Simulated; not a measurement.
## TaRu: frozen-core PAW against all-electron methods

```yaml
crystal:
  lattice:
    - [3.04096, 0.00000, 0.00000]
    - [0.00000, 3.04096, 0.00000]
    - [0.00000, 0.00000, 3.40983]
  atoms:
    - { symbol: Ta, position: [0.50000, 0.50000, 0.50000] }
    - { symbol: Ru, position: [0.00000, 0.00000, 0.00000] }
```

Atom numbers follow the list: Ta1, Ru2.

Structure from Materials Project entry mp-1601 (possibly hypothetical), not relaxed further.

Spin polarisation is left out, and whether a magnetic state lies lower isn't shown here.

Spin–orbit coupling is left out, though it moves levels of the heavy atoms by tenths of an eV or more.

All numbers are computed: DFT, r2SCAN, PAW with the program's default frozen-core files, scalar-relativistic; DFT, r2SCAN, all-electron PAW with datasets made for the crystal, scalar-relativistic; DFT, r2SCAN, all-electron LAPW, scalar-relativistic.

For PAW: a Γ-centred 11×11×10 k mesh, Fermi–Dirac smearing of 0.05 eV, cutoff 500 eV, no spin polarisation; the PAW files were made with PBE, and the program remakes their frozen cores for this functional. The crystal-made all-electron datasets (AE datasets) take a cutoff of 420 eV at this cell. LAPW targets a basis error of 0.25 meV/atom. The runs share mesh, smearing and spin set-up. Plane-wave (PAW) pressures include the program's estimate of the Pulay term.

Stress and pressure are positive in compression.

No spin–orbit coupling: at heavy atoms the gradients can be off by tens of per cent for that reason.

In a metal, gradients converge slowly with the k mesh: the values move by tens of per cent from one mesh to another, at times in sign, so only the comparison on one mesh counts.

Levels count from the Fermi level.

```
                             quantity     PAW  AE datasets    LAPW
                       pressure (GPa)   -0.47        -0.33   -0.33
                      stress xx (GPa)   -0.29        -0.17   -0.17
                      stress zz (GPa)   -0.83        -0.65   -0.66
       highest filled level at Γ (eV)  -1.553       -1.553  -1.553
         lowest empty level at Γ (eV)   0.484        0.485   0.485
       highest filled level at M (eV)  -4.849       -4.847  -4.847
         lowest empty level at M (eV)   0.448        0.447   0.447
       highest filled level at Z (eV)  -0.014       -0.013  -0.013
         lowest empty level at Z (eV)   0.928        0.928   0.928
field gradient Vzz at Ta1 (10²¹ V/m²)    2.40         2.24       –
field gradient Vzz at Ru2 (10²¹ V/m²)    2.34         2.63       –
```

PAW's pressure differs from the LAPW value by -0.14 GPa.

Time and hardware: 3 timed runs behind this (inputs of 2 atoms) took 27 to 75 s of wall time each, on one thread (processor not recorded). Launch command: `dft run input.yaml --threads 1 --pin off --max-ram 2048MiB --backend cpu --events-out ev --progress --plain --runs-dir out`. The program was a development build.
